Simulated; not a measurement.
This input for CuCl was spoiled on purpose:

```yaml
crystal:
  lattice:
    - [0.0, 2.6782434428, 2.6782434428]
    - [2.6782434428, 0.0, 2.6782434428]
    - [2.6782434428, 2.6782434428, 0.0]
  atoms:
    - { symbol: Cu, position: [0.0, 0.0, 0.0] }
    - { symbol: Cl, position: [0.75, 0.75, 0.75] }
basis:
  ecutwfc: 500
  ecutrho_ratio: 4
kpoints:
  mp_grid: { grid: [12, 12, 12] }
hamiltonian:
  xc: PBE-sol
scf:
  occupations: { method: gaussian, width: 0.05 }
  max_iter: 75
output:
  forces: true
  stress: true
```

Launched as:
```sh
dft run input.yaml --threads 4 --pin off --max-ram 7168MiB --backend cpu --events-out ev --progress --plain --runs-dir out
```

Q: What is wrong with it?

A: An unknown functional. Against the sound input: hamiltonian.xc: "r2scan" → "PBE-sol" (the cap on iterations is only a precaution).

What the program printed:

```
Error: YAML parse error: error: line 15 column 7: hamiltonian.xc: unknown variant `PBE-sol`, expected one of `lda`, `lda-pw`, `pw92`, `pbe`, `pbesol`, `rpbe`, `revpbe`, `blyp`, `pbe0`, `revpbe0`, `b3lyp`, `b3lyp5`, `hse06`, `wpbeh`, `hiss`, `lc_wpbe`, `cam_b3lyp`, `hf`, `r2scan`, `r2scanh`, `r2scan0`, `r2scan50`
  --> <input>:15:7
   |
```

The input was refused before any iteration. Cost: 0.02 s on 4 threads of Intel(R) Xeon(R) 6975P-C (Granite Rapids) (shared host), peak memory 0.028 GiB. The run before the change (r²SCAN, 500 eV, 12×12×12 mesh) gave:

| run | P (GPa) | gap on the mesh (eV) | cell moment (μB) | largest force component (eV/Å) |
| --- | --- | --- | --- | --- |
| sound | 0.0 | 0.97 | – | 0.000 |

The chain of runs began from a cell as deposited in COD, expanded in volume.

Of that run: Kohn–Sham gaps of semilocal functionals lie under measured ones, often by a third or more.
